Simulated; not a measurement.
CaH$_{2}$O$_{2}$: how the free axis answers a strain

CaH$_{2}$O$_{2}$, P-3m1, a = 3.587 Å, c = 4.776 Å. The structure is a COD entry; whether it is the stable form wasn't checked. The program: PBE+D3(BJ), PAW, 420 eV, Γ-centred 6×6×6 mesh on 5 atoms, Gaussian smearing 0.02 eV; no spin polarisation. Series: uniaxial strain along c, with a, b and atoms relaxed; x is the strain in per cent. y is the change of a in per cent of 3.587 Å.

| x (%) | y (%) |
| --- | --- |
| -4.5 | ? |
| -3.0 | 0.36 |
| -1.5 | 0.16 |
| 0.0 | 0.00 |
| 1.5 | -0.14 |
| 3.0 | -0.23 |
| 4.5 | -0.31 |

Fit y = c1 x + c2 x² to the other rows, say what c1 measures, and predict the missing y.

Least squares on the rows shown. y = −0.09908 x + 0.006813 x². So −c1 = 0.099 is Poisson's ratio for this pair of axes. At x = -4.5 the fit asked for gives 0.58 %. The run gave 0.59 %, so the fit is 0.01 % too low, a small miss on the scale of the series.

Cost: 7 runs of about 2.4 core-minutes in all, on Arm Neoverse V2 (shared hosts).